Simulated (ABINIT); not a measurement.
# P2W (C2/m) in ABINIT: reference runs, part 2 of 2

ABINIT 10.8.3 (patched build). Earlier steps stand in the parts before.

### Step 3. Single point, PBEsol (atoms moved at random, drawn with an rms of 0.05 Å)

File run.abi:

```
pp_dirpath "./"
pseudos "W.GGA_PBE-JTH.xml, P.GGA_PBE-JTH.xml"

acell 4.5355877238 4.5355877238 7.466 Angstrom
rprim
     0.9370340205    -0.3492380914     0.0000000000
     0.9370340205     0.3492380914     0.0000000000
    -0.4904018891     0.0000000000     0.8714964069
ntypat 2
znucl 74 15
natom 6
typat 1 1 2 2 2 2
xred
     0.1560780000     0.1541050000     0.7103680000
     0.8329730000     0.8452310000     0.2920380000
     0.4188750000     0.3763290000     0.6073680000
     0.6012510000     0.5977400000     0.4024280000
     0.8734270000     0.8559640000     0.9719740000
     0.1400780000     0.1448920000     0.0221760000
chkprim 0
chksymtnons 0
tolsym 1.0e-6

ecut 20.0
pawecutdg 40.0
pawxcdev 0

kptopt 1
ngkpt 9 9 4
nshiftk 1
shiftk 0.0 0.0 0.0

ixc -116133

nband 29
occopt 3
tsmear 0.05 eV

nstep 100
tolvrs 1.0e-9

iomode 3
prtwf 0
prtden 0
prteig 0
prtebands 0
enunit 2
```

Potentials or basis: JTH PAW PBE v2.0.

Run with:

```console
> mpirun --bind-to none -np 4 abinit run.abi > log 2>&1
```

run.abo:

```text
.Version 10.8.3 of ABINIT
 Symmetries : space group P1 (#  1); Bravais aP (primitive triclinic)
================================================================================
 Values of the parameters that define the memory need of the present run
     intxc =       0    ionmov =       0      iscf =      17    lmnmax =      18
     lnmax =       6     mgfft =      60  mpssoang =       3    mqgrid =    3501
     natom =       6  nloc_mem =       2    nspden =       1   nspinor =       1
    nsppol =       1      nsym =       1    n1xccc =       1    ntypat =       2
    occopt =       3   xclevel =       2
       mpw =        2547          nfft =       77760          nkpt =         163
Pmy_natom=         2
 PAW method is used; the additional fine FFT grid is defined by:
   mgfftf=        90    nfftf =    225000
================================================================================
================================================================================

--------------------------------------------------------------------------------
------------- Echo of variables that govern the present computation ------------
--------------------------------------------------------------------------------
 -outvars: echo values of preprocessed input variables --------
            acell      8.5710186180E+00  8.5710186180E+00  1.4108695256E+01 Bohr
              amu      1.83850000E+02  3.09737620E+01
          chkprim           0
      chksymtnons           0
             ecut      2.00000000E+01 Hartree
           enunit           2
                       outvar_i_n : Printing only first  50 k-points.
              ixc     -116133
                       outvar_i_n : Printing only first  50 k-points.
         kptrlatt        9    0    0      0    9    0      0    0    4
          kptrlen      5.38798713E+01
            natom           6
            nband          29
            ngfft          36      36      60
          ngfftdg          50      50      90
             nkpt         163
            nstep         100
             nsym           1
           ntypat           2
                       prtocc : prtvol=0, do not print more k-points.
           occopt           3
        pawecutdg      4.00000000E+01 Hartree
         pawxcdev           0
           prtden           0
        prtebands           0
           prteig           0
            prtwf           0
            rprim      9.3703402050E-01 -3.4923809140E-01  0.0000000000E+00
                       9.3703402050E-01  3.4923809140E-01  0.0000000000E+00
[... 239 lines left out ...]
'-kT*entropy'       : -5.62157246007311E-04
total_energy        : -1.64922021023959E+02
total_energy_eV     : -4.48775681455074E+03
...

--- !EnergyTermsDC
iteration_state     : {dtset: 1, }
comment             : '"Double-counting" decomposition of free energy'
band_energy         : -1.56120172252182E+01
Ewald energy        : -1.32864843877712E+02
psp_core            :  7.78815811564691E+00
xc_dc               : -4.02270790468023E+01
PAW spherical_terms :  1.59943217683916E+01
internal            : -1.64921460265694E+02
'-kT*entropy'       : -5.62157246007311E-04
total_energy_dc     : -1.64922022422940E+02
total_energy_dc_eV  : -4.48775685261895E+03
...

--- !EnergyTermsWithPAWCore
iteration_state     : {dtset: 1, }
comment             : 'Components of total free energy, including PAW core contributions'
Total energy        : -3.36427156304036E+04
Total energy DC     : -3.36427156318026E+04
Total energy (eV)   : -9.15464929382616E+05
Total energy DC (eV): -9.15464929420684E+05
...

 Cartesian components of stress tensor (hartree/bohr^3)
  sigma(1 1)=  7.79851551E-05  sigma(3 2)=  8.02342043E-06
  sigma(2 2)=  7.97086698E-05  sigma(3 1)=  1.51569309E-05
  sigma(3 3)=  1.41572817E-05  sigma(2 1)= -8.62450328E-06

-Cartesian components of stress tensor (GPa)         [Pressure= -1.6853E+00 GPa]
- sigma(1 1)=  2.29440248E+00  sigma(3 2)=  2.36057179E-01
- sigma(2 2)=  2.34511003E+00  sigma(3 1)=  4.45932303E-01
- sigma(3 3)=  4.16521609E-01  sigma(2 1)= -2.53741647E-01

== END DATASET(S) ==============================================================
================================================================================

 -outvars: echo values of variables after computation  --------
            acell      8.5710186180E+00  8.5710186180E+00  1.4108695256E+01 Bohr
           etotal     -1.6492202242E+02
            fcart      1.0622165960E-02 -8.6915710256E-03 -1.8342689912E-02
                       5.2027373989E-03 -8.6935337114E-03  9.7802311528E-03
                       1.5592364571E-03  1.0410117325E-02 -7.5003243795E-03
                      -1.1990756431E-03  2.6800139371E-03 -3.5226108455E-03
                      -4.7169475683E-03  4.9537423388E-03  9.2891283275E-03
                      -1.1468116605E-02 -6.5876886383E-04  1.0296265657E-02
            rprim      9.3703402050E-01 -3.4923809140E-01  0.0000000000E+00
                       9.3703402050E-01  3.4923809140E-01  0.0000000000E+00
                      -4.9040188910E-01  0.0000000000E+00  8.7149640690E-01
           strten      7.7985155142E-05  7.9708669843E-05  1.4157281739E-05
                       8.0234204319E-06  1.5156930890E-05 -8.6245032757E-06
           xangst     -1.2826213811E+00 -3.1252320001E-03  4.6220748694E+00
                       6.0631164422E+00  1.9416672000E-02  1.9001721653E+00
                       1.1558359409E+00 -6.7392864002E-02  3.9518958755E+00
                       3.6222858138E+00 -5.5614240001E-03  2.6184348754E+00
                       3.7911839752E+00 -2.7661392001E-02  6.3242384216E+00
                       1.1299286130E+00  7.6253760002E-03  1.4429018805E-01
             xred      1.5607800000E-01  1.5410500000E-01  7.1036800000E-01
                       8.3297300000E-01  8.4523100000E-01  2.9203800000E-01
                       4.1887500000E-01  3.7632900000E-01  6.0736800000E-01
                       6.0125100000E-01  5.9774000000E-01  4.0242800000E-01
                       8.7342700000E-01  8.5596400000E-01  9.7197400000E-01
                       1.4007800000E-01  1.4489200000E-01  2.2176000000E-02
 Calculation completed.
```

Wall time 3.1 min (4 MPI ranks of Arm Neoverse V2, shared host); peak memory 0.92 GiB.

What came out:

```
Free energy                                           : -4487.7569 eV
Pressure                                              : -1.7 GPa
Largest force                                         : 1.178 eV/Å
Band gap on the k mesh                                : none (metal or under the smearing width)
Valence electrons inside the program's atomic spheres : W 11.89, 11.82; P 1.56, 1.58, 1.59
```

Forces on the atoms (eV/Å):
```
W    0.546 -0.447 -0.943
W    0.268 -0.447  0.503
P    0.080  0.535 -0.386
P   -0.062  0.138 -0.181
P   -0.243  0.255  0.478
P   -0.590 -0.034  0.529
```

Caveat: the PAW data sets were made with another functional, which shifts forces and pressure a little. The run has no spin-orbit coupling, so splittings on W are missing.
